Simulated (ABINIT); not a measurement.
The system is RbH.

```
CELL_PARAMETERS angstrom
0.00000 3.01850 3.01850
3.01850 0.00000 3.01850
3.01850 3.01850 0.00000
ATOMIC_POSITIONS crystal
Rb 0.00000 0.00000 0.00000
H 0.50000 0.50000 0.50000
```

Program: ABINIT 10.8.3 (patched build). Alike in all runs: no spin polarisation; cell as given.

Problem. Order these runs on this cell by their band gap on the k mesh, lowest first.
A. level PBEsol; potentials or basis SG15 NC PBE v1.2; k mesh 6 × 6 × 6; cutoff (eV) 599; smearing fixed
B. level r2SCAN; potentials or basis JTH PAW PBE v2.0; k mesh 8 × 8 × 8; cutoff (eV) 816; smearing fermi-dirac 0.05 eV; fine-grid cutoff 1414.99 eV
C. level TB-mBJ; potentials or basis JTH PAW LDA v2.0; k mesh 8 × 8 × 8; cutoff (eV) 816; smearing fermi-dirac 0.05 eV; fine-grid cutoff 1414.99 eV
D. level LDA; potentials or basis JTH PAW LDA v2.0; k mesh 8 × 8 × 8; cutoff (eV) 680; smearing fermi-dirac 0.05 eV; fine-grid cutoff 1278.94 eV
E. level HSE06; potentials or basis SG15 NC PBE v1.2; k mesh 6 × 6 × 6; cutoff (eV) 599; smearing fixed; most SCF steps 60

Solution. D (2.56 eV), A (2.71 eV), B (3.36 eV), E (3.86 eV), C (5.77 eV).

Caveats: the constant c of TB-mBJ comes from the pseudo density here, which moves gaps by up to 0.3 eV between sets of potentials (some runs); Libxc's HSE differs a little from that of other programs (some runs).

A k mesh can miss the band edges.

Time and hardware: 5 timed runs behind this (inputs of 2 atoms) needed 1.9 s to 4.1 min of wall time each (median 51 s), on 4 to 8 MPI ranks of Arm Neoverse V1 or Intel Xeon 6975P-C (Granite Rapids). Of these: PBEsol single point, 1.9 s on 8 MPI ranks; HSE06 single point, 4.1 min on 8 MPI ranks. This isn't a like-for-like benchmark. The hosts were shared with other jobs.
